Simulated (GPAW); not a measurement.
WSeS, 6 atoms in the cell. The cell holds a slab with vacuum, 6 atoms: a = 3.248 Å, b = 3.248 Å, c = 22.773 Å, α = 90.00°, β = 90.00°, γ = 120.00°. 

| Quantity | Value |
| --- | --- |
| Program | GPAW 26.7.0 |
| Task | dielectric tensor |
| Functional | LDA |
| Potentials or basis | the program's PAW data sets (release 1.2.1) made for this functional |
| Cutoff | 450 eV |
| Basis | pw |
| k mesh | 8 × 8 × 1 |
| Occupations | fermi-dirac, width 0.001 eV |
| Spin | no spin polarisation |
| Response ecut | 80 eV |
| Maxiter | 150 |
| Response k mesh | 17 × 17 × 2 |
| Response bands | 74 |
| Kernels | ["RPA", "LR0.2", "LR0.3"] |
| Coarser k mesh | 12 × 12 × 2 |

Potentials or basis: the program's PAW data sets (release 1.2.1) made for this functional, pw.

Command:

```console
$ OMP_NUM_THREADS=1 python run.py
```

Hardware: 1 thread of Arm Neoverse V2, with other jobs on the host.

Q: Estimate the wall time of this run.

A: It took 17 min on 1 thread of Arm Neoverse V2 (shared host), peak memory 1.2 GiB. Counts: scf iterations 53, plane waves 4567, bands 46, k points 10.
